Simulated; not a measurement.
YbIr₂, relaxation

Input:

```yaml
crystal:
  lattice:
    - [0.0, 3.791965, 3.791965]
    - [3.791965, 0.0, 3.791965]
    - [3.791965, 3.791965, 0.0]
  atoms:
    - { symbol: Yb, position: [0.0, 0.0, 0.0] }
    - { symbol: Yb, position: [0.25, 0.25, 0.25] }
    - { symbol: Ir, position: [0.625, 0.625, 0.625] }
    - { symbol: Ir, position: [0.125, 0.625, 0.625] }
    - { symbol: Ir, position: [0.625, 0.625, 0.125] }
    - { symbol: Ir, position: [0.625, 0.125, 0.625] }
  symmetry: { tolerance: 0.0003 }
kpoints:
  mp_grid: { grid: [4, 4, 4], shift: [0, 0, 0] }
magnetization:
  noncollinear: true
  spin_orbit: true
scf:
  occupations: { method: cold, width: 0.0105 }
hamiltonian:
  pseudopotentials: { kind: paw_fr }
  xc: r2scan
basis:
  ecutwfc: 500
output:
  forces: true
  stress: true
  eigenvalues: true
  write_density: true
  write_potential: true
  elf: true
  volumetric_format: npy
relax:
  max_steps: 40
  cell: {}
```

Run with:

```bash
dft run input.yaml --threads 1 --pin off --max-ram 2560MiB --backend cpu --events-out ev --progress --plain --runs-dir out
```

Origin of the cell: a database entry, scaled a little.

Output (shortened):

```
Pseudopotentials: kind: paw_fr
Pseudopotential: Yb, paw_fr, valence charge 24, recommended cutoff 500 eV (meta_gga), Yb.paw#standard-fr
Pseudopotential: Ir, paw_fr, valence charge 17, recommended cutoff 500 eV (meta_gga), Ir.paw#standard-fr
Functional definition: r2SCAN
  exchange = r2scan_x(k0 = k0, k1 = k1, a1 = a1)
  correlation = r2scan_c
non-collinear run that drives no moment, with spin-orbit: no starting moment large enough to seed its density (crystal.atoms[].spin), no starting occupations that ask for one, no magnetisatio […]
Crystal: 6 atoms, lattice volume = 109.049 Å³
Basis set: ecut = 500 eV, 2733 PW (Γ), exchange–correlation on 160×160×160 points (64 copies of the dense FFT grid, shifted against one another)
Bands: 140, of which v1, the nominal top of the filled ones, is band 116 counted from 1 (115 counted from 0)
Symmetry: 48 space group operations + 48 with time reversal
[… 9 lines left out …]
Initial density: superposition of atomic densities (chi_scale 0.1, normalization cell)
Functional: x = r2scan, c = r2scan; τ floored in thin density (d = 2e-4 eV/Å³)
SCF iter   1: F=—  HF=-75269.032561 eV  Δρ=3.81e-1  dr2=1.88e2  dr2_τ=4.61e-1  dr2_m=0.00e0 (ungated)  |M|=0.00e0 ∫|m|=0.00e0 μB  defer=6
SCF iter   2: F=—  HF=-75297.244949 eV  S|Δr|=    0.00e0  Δρ=2.23e-1  dr2=4.71e1  dr2_τ=9.39e-1  dr2_m=0.00e0 (ungated)  |M|=0.00e0 ∫|m|=0.00e0 μB  defer=104
SCF iter   3: F=—  HF=-75271.969407 eV  S|Δr|=    0.00e0  Δρ=1.53e-1  dr2=2.25e1  dr2_τ=9.83e-2  dr2_m=0.00e0 (ungated)  |M|=0.00e0 ∫|m|=0.00e0 μB  defer=132
SCF iter   4: F=—  HF=-75264.214244 eV  S|Δr|=    0.00e0  Δρ=8.30e-2  dr2=9.46e0  dr2_τ=2.45e-2  dr2_m=0.00e0 (ungated)  |M|=0.00e0 ∫|m|=0.00e0 μB  defer=140
SCF iter   5: F=—  HF=-75265.368629 eV  S|Δr|=    0.00e0  Δρ=9.20e-2  dr2=1.01e1  dr2_τ=3.85e-2  dr2_m=0.00e0 (ungated)  |M|=0.00e0 ∫|m|=0.00e0 μB  defer=128
SCF iter   6: F=—  HF=-75265.254769 eV  S|Δr|=    0.00e0  Δρ=8.88e-2  dr2=9.26e0  dr2_τ=8.01e-3  dr2_m=0.00e0 (ungated)  |M|=0.00e0 ∫|m|=0.00e0 μB  defer=128
SCF iter   7: F=—  HF=-75264.630234 eV  S|Δr|=    0.00e0  Δρ=7.30e-2  dr2=6.54e0  dr2_τ=8.93e-3  dr2_m=0.00e0 (ungated)  |M|=0.00e0 ∫|m|=0.00e0 μB  defer=128
SCF iter   8: F=—  HF=-75264.279780 eV  S|Δr|=    0.00e0  Δρ=5.42e-2  dr2=3.53e0  dr2_τ=4.40e-3  dr2_m=0.00e0 (ungated)  |M|=0.00e0 ∫|m|=0.00e0 μB  defer=140
SCF iter   9: F=—  HF=-75264.100358 eV  S|Δr|=    0.00e0  Δρ=3.10e-2  dr2=1.22e0  dr2_τ=3.14e-3  dr2_m=0.00e0 (ungated)  |M|=0.00e0 ∫|m|=0.00e0 μB  defer=140
SCF iter  10: F=—  HF=-75264.071209 eV  S|Δr|=    0.00e0  Δρ=5.91e-3  dr2=4.03e-2  dr2_τ=8.41e-4  dr2_m=0.00e0 (ungated)  |M|=0.00e0 ∫|m|=0.00e0 μB  defer=136
SCF iter  11: F=—  HF=-75264.069184 eV  S|Δr|=    0.00e0  Δρ=1.27e-3  dr2=2.50e-3  dr2_τ=4.12e-5  dr2_m=0.00e0 (ungated)  |M|=0.00e0 ∫|m|=0.00e0 μB  defer=136
SCF iter  12: F=—  HF=-75264.069416 eV  S|Δr|=    0.00e0  Δρ=1.04e-3  dr2=1.31e-3  dr2_τ=1.57e-5  dr2_m=0.00e0 (ungated)  |M|=0.00e0 ∫|m|=0.00e0 μB  defer=136
SCF iter  13: F=—  HF=-75264.069380 eV  S|Δr|=    0.00e0  Δρ=4.73e-4  dr2=3.11e-4  dr2_τ=4.33e-6  dr2_m=0.00e0 (ungated)  |M|=0.00e0 ∫|m|=0.00e0 μB  defer=136
SCF iter  14: F=—  HF=-75264.069392 eV  S|Δr|=    0.00e0  Δρ=8.12e-4  dr2=8.42e-4  dr2_τ=9.50e-7  dr2_m=0.00e0 (ungated)  |M|=0.00e0 ∫|m|=0.00e0 μB  defer=136  recentre
SCF iter  15: F=—  HF=-75264.069389 eV  S|Δr|=    0.00e0  Δρ=1.68e-4  dr2=3.61e-5  dr2_τ=5.07e-7  dr2_m=0.00e0 (ungated)  |M|=0.00e0 ∫|m|=0.00e0 μB  defer=136
SCF iter  16: F=—  HF=-75264.069711 eV  S|Δr|=    0.00e0  Δρ=5.20e-5  dr2=4.51e-6  dr2_τ=3.03e-8  dr2_m=0.00e0 (ungated)  |M|=0.00e0 ∫|m|=0.00e0 μB  defer=136
SCF iter  17: F=—  HF=-75264.069712 eV  S|Δr|=    0.00e0  Δρ=2.13e-5  dr2=3.86e-7  dr2_τ=1.31e-8  dr2_m=0.00e0 (ungated)  |M|=0.00e0 ∫|m|=0.00e0 μB  defer=136
SCF iter  18: F=-75264.069712 eV  HF=-75264.069712 eV  S|Δr|=    0.00e0  Δρ=1.02e-5  dr2=7.62e-8  dr2_τ=2.54e-10  dr2_m=0.00e0 (ungated)  |M|=0.00e0 ∫|m|=0.00e0 μB
relax step   1: F+E_penalty+E_count = -75264.069712 eV  Δ(F+E_penalty+E_count) = +0.000e0 eV  max|allowed force component| = 2.650e-18 eV/Å  Δτ_max = 0.0000 Å  P = -6.653 GPa  Ω = 109.049 Å³ […]
relax step   2: F+E_penalty+E_count = -75263.865371 eV  Δ(F+E_penalty+E_count) = +2.043e-1 eV  max|allowed force component| = 1.619e-17 eV/Å  Δτ_max = 0.0000 Å  P = +15.303 GPa  Ω = 98.605 Å³ […]
relax step   3: F+E_penalty+E_count = -75264.153694 eV  Δ(F+E_penalty+E_count) = -8.398e-2 eV  max|allowed force component| = 2.226e-17 eV/Å  Δτ_max = 0.0000 Å  P = -1.017 GPa  Ω = 105.658 Å³ […]
relax step   4: F+E_penalty+E_count = -75264.155593 eV  Δ(F+E_penalty+E_count) = -1.899e-3 eV  max|allowed force component| = 2.323e-17 eV/Å  Δτ_max = 0.0000 Å  P = +0.026 GPa  Ω = 105.123 Å³ […]
relax step   5: F+E_penalty+E_count = -75264.153915 eV  Δ(F+E_penalty+E_count) = +1.678e-3 eV  max|allowed force component| = 2.361e-17 eV/Å  Δτ_max = 0.0000 Å  P = +0.014 GPa  Ω = 105.123 Å³  stress off target by 1.43e-2 GPa […]
SCF 5 converged in 9 iterations: F = -75264.153915 eV  dr2 = 4.03e-11
basis re-selected at this cell: Δ(F+E_penalty+E_count) = +1.678e-3 eV, ΔP = -0.012 GPa vs the last step (what re-selecting the basis moved, of the pressure what is left beyond the Pulay corre […]
SCF converged after 9 iterations
Stability not checked: this state was not tested for a lower state beside it, because cold or Methfessel-Paxton smearing, or corrected tetrahedra, fill the levels in a way that the test cannot read (fill_not_monotonic; […]
Magnetization: |M| = 0.0000 μB,  M = (+0.0000, +0.0000, +0.0000) μB
Absolute magnetization: 0.0000 μB (∫|m|)
  site 0: m = (+0.0000, +0.0000, +0.0000) μB, |m| = 0.0000 μB  (R = 1.28 Å)
  site 1: m = (+0.0000, +0.0000, +0.0000) μB, |m| = 0.0000 μB  (R = 1.28 Å)
  site 2: m = (+0.0000, +0.0000, +0.0000) μB, |m| = 0.0000 μB  (R = 1.09 Å)
  site 3: m = (+0.0000, +0.0000, +0.0000) μB, |m| = 0.0000 μB  (R = 1.09 Å)
  site 4: m = (+0.0000, +0.0000, +0.0000) μB, |m| = 0.0000 μB  (R = 1.09 Å)
  site 5: m = (+0.0000, +0.0000, +0.0000) μB, |m| = 0.0000 μB  (R = 1.09 Å)
Free energy (F): -75264.153915 eV
Harris-Foulkes:  -75264.153915 eV  (|F-HF|=1.46e-11)
Internal energy: -75264.153098 eV  (E = F + TS)
E sigma→0 (E₀):  -75264.153643 eV
Entropy (-TS):   -0.000817 eV (-0.136 meV/atom)
Fermi energy:    20.742826 eV
--- Per-component energies (eV) ---
  E_band       = -243.682647
  E_kinetic    = 3220.928116
  E_local      = -14958.598484  (includes V_loc(G=0)·N_el)
  E_nonlocal   = 1311.388294
  E_hartree    = 6273.606349
  E_xc         = -1352.769271
  E_vxc        = -1807.146525  (∫ρ·V_xc dr)
  E_paw        = -51528.922890  (= ΣΔE_a)
  E_vpaw       = -670.091078  (= ΣTr[D̂ρ^β])
  E_aug_tail   = -0.000053  (compensation charges beyond the density's cutoff)
  E_vtau       = 112.625221  (kinetic-family band-sum trace: ∫τ·v_τ [+ j·A + Jᵃ·Aᵃ] dr)
  E_ewald      = -18230.141089
  E_core_change = 0.355930  (= ΣΔE_core)
  E_smearing   = -0.000817  (= −TS)
  Σ components = -75264.153915   (vs F -75264.153915, Δ=0.00e0)
--- Forces (eV/Å), atoms counted from 1 ---
  atom   1  Yb    -0.000000    -0.000000    -0.000000
  atom   2  Yb     0.000000     0.000000     0.000000
  atom   3  Ir    -0.000000    -0.000000    -0.000000
  atom   4  Ir     0.000000     0.000000    -0.000000
  atom   5  Ir    -0.000000     0.000000    -0.000000
  atom   6  Ir     0.000000     0.000000     0.000000
  max |Σ_I F_I| component: 2.60e-18 eV/Å
--- Stress (GPa, compression-positive) ---
        0.014347       0.000000       0.000000
        0.000000       0.014347       0.000000
        0.000000       0.000000       0.014347
  P = ⅓ Tr σ = 0.0143 GPa (0.143 kbar)
--- Relaxed structure (4 steps of the walk, 3 accepted, 1 SCFs on fresh bases) ---
  F+E_penalty+E_count = -75264.153915 eV   max|allowed force component| = 2.361e-17 eV/Å   (the final SCF, on the basis selected at the relaxed cell)
  cell:  # Å, volume = 105.1226 Å³
    - [0.0, 3.745893, 3.745893]
    - [3.745893, 0.0, 3.745893]
    - [3.745893, 3.745893, 0.0]
  atoms:
    - { symbol: Yb, position: [0.0, 0.0, 0.0] }
    - { symbol: Yb, position: [0.25, 0.25, 0.25] }
    - { symbol: Ir, position: [0.625, 0.625, 0.625] }
    - { symbol: Ir, position: [0.125000, 0.625, 0.625] }
    - { symbol: Ir, position: [0.625, 0.625, 0.125000] }
    - { symbol: Ir, position: [0.625, 0.125000, 0.625] }
```

Caveats: f shells without a U or exact exchange are poorly placed; the k mesh is coarse if the cell is a metal; the relaxation held the start's symmetry, so the end may be a saddle point; the run holds no moments, so a magnetic state may lie lower.

Time: 8.3 min on 1 thread of Intel(R) Xeon(R) Platinum 8375C CPU @ 2.90GHz (Ice Lake) (shared host), peak memory 1.2 GiB, from the program's own first density.
